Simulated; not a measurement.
**CaSi2 under changes of volume**

One of the cells (22.250 Å³/atom); the others are scaled copies at fixed shape and fractional positions:

```
Ca Si
1.0
     3.85000    0.00000    0.00000
    -1.92500    3.33420    0.00000
     0.00000    0.00000    5.20000
Ca Si
1 2
Direct
  0.00000 0.00000 0.00000
  0.66667 0.33333 0.60000
  0.33333 0.66667 0.40000
```

Measurements of this composition are mostly on another form, of space group No. 166.

| Item | Value |
| --- | --- |
| Program | unnamed code |
| Functional | PBE |
| Potentials or basis | built-in PAW |
| Cutoff | 420 eV (not typed: the program's choice for these potentials) |
| k mesh | 8 × 8 × 5 |
| Occupations | fermi-dirac, width 0.05 eV |
| Spin | no spin polarisation |

| volume (Å³/atom) | energy over the lowest point (meV/atom) | pressure (GPa) | largest force (eV/Å) |
| --- | --- | --- | --- |
| 20.915 | 7.86 | 2.9 | 0.791 |
| 21.360 | ? | ? | ? |
| 21.805 | 0.00 | 0.0 | 0.838 |
| 22.250 | 1.70 | -1.2 | 0.857 |
| 22.695 | 6.67 | -2.3 | 0.873 |
| 23.140 | 14.59 | -3.3 | 0.887 |
| 23.585 | 25.15 | -4.2 | 0.898 |

Question: What does the run at 21.360 Å³/atom give?

Answer: Energy over the lowest point 1.92 meV/atom; pressure 1.4 GPa; largest force 0.816 eV/Å.

Worked out: A Birch-Murnaghan fit of order 3 (a polynomial in V^(-2/3)) to the other rows has its minimum at 21.81 Å³/atom with B0 = V·E''(V) = 64 GPa and B' = 4.1 at fixed shape and positions, which overstates the stiffness. It gives 1.92 meV/atom at 21.360 Å³/atom, against the run's 1.92, and -dE/dV = 1.4 GPa, against 1.4.

Energies are extrapolated to zero smearing.

Run times: 7 timed runs behind this (PBE single point; inputs of 3 atoms) needed 1.7 to 2.5 s of wall time each (median 2 s), on one thread of Intel Xeon at 2.3 GHz. Launch command: `dft run input.yaml --threads 1 --pin off --max-ram 3584MiB --backend cpu --events-out ev --progress --plain --runs-dir out`. The hosts were shared, so the times are rough. The program was a development build.
